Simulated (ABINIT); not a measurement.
A calculation with ABINIT 10.8.3 (patched build) of Cu3Pt (native input, structure from a POSCAR):

File run.abi:

```
pp_dirpath "./"
pseudos "Pt.GGA_PBE-JTH.xml, Cu.GGA_PBE-JTH.xml"

structure "poscar:POSCAR"
natom 4

ecut 707.496042 eV
pawecutdg 48.0
pawxcdev 0

kptopt 1
ngkpt 7 7 7
nshiftk 1
shiftk 0.0 0.0 0.0

ixc 11

nband 41
occopt 3
tsmear 0.05 eV

nstep 100
tolvrs 1.0e-9

iomode 3
prtwf 0
prteig 0
prtebands 0
enunit 1
prtden 1
prtvha 1
prtvclmb 1
prtpot 1
```

The input POSCAR:

```
Cu3Pt
1.0
    3.7100000000      0.0000000000      0.0000000000
    0.0000000000      3.7100000000      0.0000000000
    0.0000000000      0.0000000000      3.7100000000
Pt Cu
1 3
Direct
    0.0000000000      0.0000000000      0.0000000000  Pt
    0.5000000000      0.5000000000      0.0000000000  Cu
    0.5000000000      0.0000000000      0.5000000000  Cu
    0.0000000000      0.5000000000      0.5000000000  Cu
```

Potentials or basis: JTH PAW PBE v2.0.

Command:

```sh
$ abinit run.abi > log 2>&1
```

Task: Write the same calculation in another form: native input, structure typed inline.

Result: As run:

The input run.abi:

```
# Pseudopotentials
pp_dirpath "./"
pseudos "Pt.GGA_PBE-JTH.xml, Cu.GGA_PBE-JTH.xml"

# Structure
acell 3*1.0
rprim
     7.0108839224     0.0000000000     0.0000000000
     0.0000000000     7.0108839224     0.0000000000
     0.0000000000     0.0000000000     7.0108839224
ntypat 2
znucl 78 29
natom 4
typat 1 2 2 2
xred
     0.0000000000     0.0000000000     0.0000000000
     0.5000000000     0.5000000000     0.0000000000
     0.5000000000     0.0000000000     0.5000000000
     0.0000000000     0.5000000000     0.5000000000

# Plane-wave basis
ecut 26.0
pawecutdg 48.0
pawxcdev 0

# k points
kptopt 1
ngkpt 7 7 7
nshiftk 1
shiftk 0.0 0.0 0.0

# Exchange and correlation
ixc 11

# Bands and occupations
nband 41
occopt 3
tsmear 0.00183747

# SCF cycle
nstep 100
tolvrs 1.0e-9

# Output
iomode 3
prtwf 0
prtden 0
prteig 0
prtebands 0
enunit 1
```

Potentials or basis: JTH PAW PBE v2.0.

Launch:

```bash
$ abinit run.abi > log 2>&1
```

Both were run:

|  | native input, structure from a POSCAR | native input, structure typed inline |
| --- | --- | --- |
| Pressure | 2.7 GPa | 2.7 GPa |
| Band gap on the k mesh | none (metal or under the smearing width) | none (metal or under the smearing width) |
| Valence electrons inside the program's atomic spheres | Pt 8.66; Cu 17.36 | Pt 8.66; Cu 17.36 |

Keys that steer only the numerical path or the files written may differ.

Timing: of two timed runs behind this (PBE single point; inputs of 4 atoms), the shorter took 2.1 min of wall time and the longer 3.1 min, on one thread of Intel Xeon Platinum 8259CL (Skylake/Cascade Lake) or Intel Xeon Platinum 8488C (Sapphire Rapids). The hosts were shared, so the times are rough.
